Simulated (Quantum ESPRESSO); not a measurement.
The system is TlBr.

```
CELL_PARAMETERS angstrom
3.98000 0.00000 0.00000
0.00000 3.98000 0.00000
0.00000 0.00000 3.98000
ATOMIC_POSITIONS crystal
Tl 0.00000 0.00000 0.00000
Br 0.50000 0.50000 0.50000
```

Base run:

- Program: Quantum ESPRESSO 7.5
- Functional: BLYP
- Potentials or basis: SG15 PBE 1.2
- Cutoff: 844 eV
- Density cutoff: 3374 eV
- k mesh: 7 × 7 × 7
- Occupations: fermi-dirac, width 0.05 eV
- Spin: no spin polarisation

Its results: pressure 3.5 GPa.

Q: After a change of settings the same cell gave: pressure -1.1 GPa. Which change was it?
A. functional from BLYP to r2SCAN; k mesh from 7 × 7 × 7 to 5 × 5 × 5
B. functional from BLYP to AM05
C. functional from BLYP to rPW86PBE; dispersion from none to rVV10
D. functional from BLYP to PBEsol

A: D.

PBEsol binds more tightly than BLYP, so the same cell stands under less pressure.

Caveats: the potentials were made for another functional, which shifts forces and pressure.

Runs at the PBE level aren't shown here.

Timing: 9 timed runs behind this (inputs of 2 atoms) needed 87 s to 8.3 min of wall time each (median 1.7 min), on one thread of Intel Xeon Platinum 8259CL (Skylake/Cascade Lake). The hosts were shared, so the times are rough.
